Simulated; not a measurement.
# Response of CdTe to small distortions

```
CELL_PARAMETERS angstrom
4.63327 0.00000 0.00000
-2.31663 4.01253 0.00000
0.00000 0.00000 7.60243
ATOMIC_POSITIONS crystal
Cd 0.33333 0.66667 0.00036
Cd 0.66667 0.33333 0.50036
Te 0.33333 0.66667 0.37464
Te 0.66667 0.33333 0.87464
```

Atoms are numbered in the order listed.

The conventional cell has a = 4.633 Å, b = 4.633 Å, c = 7.602 Å, α = 90.00°, β = 90.00°, γ = 120.00°. Cd (atom 1) has 4 Te at 2.84 to 2.85 Å as nearest neighbours. Around Te (atom 3) lie 4 Cd at 2.84 to 2.85 Å.

The cell is the one relaxed in the Materials Project (mp-12779), not relaxed further here; entries there can be hypothetical.

Spin–orbit coupling is left out, though it moves levels of the heavy atoms by tenths of an eV or more.

Level of theory: DFT, PBEsol, all-electron LAPW, scalar-relativistic.

Numerical set-up: a Γ-centred 8×8×4 k mesh, Fermi–Dirac smearing of 0.01 eV, basis error target 0.5 meV/atom, no spin polarisation.

The unchanged cell is at -1.26 GPa.

x, y and z are the Cartesian axes of the cell as listed; fractional coordinates follow a strain, and an engineering shear is twice the off-diagonal strain component.

With this change (equal xy, yz and zx engineering shear strains of -3 %), what becomes of the energy and stress and forces and gap?

Energy change +6 meV/atom; stress change (xx, yy, zz, yz, xz, xy) 0.10, 0.07, 0.04, 0.52, 0.52, 0.79 GPa, compression positive; change of the force on Te4 (-0.261, -0.106, -0.020) eV/Å; gap on the k mesh 0.59 → 0.52 eV.

With this change (equal xy, yz and zx engineering shear strains of -1 %), what becomes of the energy and stress and forces and gap?

Energy change under 1 meV/atom; stress change (xx, yy, zz, yz, xz, xy) 0.01, 0.01, 0.00, 0.17, 0.17, 0.26 GPa, compression positive; change of the force on Te4 (-0.081, -0.031, -0.002) eV/Å; gap on the k mesh 0.59 → 0.57 eV.

With equal xy, yz and zx engineering shear strains of +2 %: energy change +2 meV/atom; stress change (xx, yy, zz, yz, xz, xy) 0.04, 0.03, 0.02, -0.33, -0.33, -0.51 GPa, compression positive; change of the force on Te4 (0.146, 0.050, -0.009) eV/Å; gap on the k mesh 0.59 → 0.56 eV.

With this change (equal xy, yz and zx engineering shear strains of -2 %), what becomes of the energy and stress and forces and gap?

Energy change +3 meV/atom; stress change (xx, yy, zz, yz, xz, xy) 0.04, 0.03, 0.02, 0.34, 0.34, 0.52 GPa, compression positive; change of the force on Te4 (-0.168, -0.066, -0.009) eV/Å; gap on the k mesh 0.59 → 0.55 eV.

With equal xy, yz and zx engineering shear strains of +1 %: energy change under 1 meV/atom; stress change (xx, yy, zz, yz, xz, xy) 0.01, 0.01, 0.00, -0.17, -0.17, -0.26 GPa, compression positive; change of the force on Te4 (0.076, 0.027, -0.002) eV/Å; gap on the k mesh 0.59 → 0.57 eV.

With this change (equal xy, yz and zx engineering shear strains of +3 %), what becomes of the energy and stress and forces and gap?

Energy change +6 meV/atom; stress change (xx, yy, zz, yz, xz, xy) 0.09, 0.07, 0.04, -0.49, -0.49, -0.76 GPa, compression positive; change of the force on Te4 (0.213, 0.070, -0.020) eV/Å; gap on the k mesh 0.59 → 0.54 eV.

Timing: 7 timed runs behind this (inputs of 4 atoms) took 3.5 to 4.2 min of wall time each (median 3.6 min), on one thread of Arm Neoverse V2 or Intel Xeon 6975P-C (Granite Rapids). Launch command: `dft run input.yaml --threads 1 --pin off --max-ram 6144MiB --backend cpu --events-out ev --progress --plain --runs-dir out`. The hosts were shared, so the times are rough. The program was a development build.
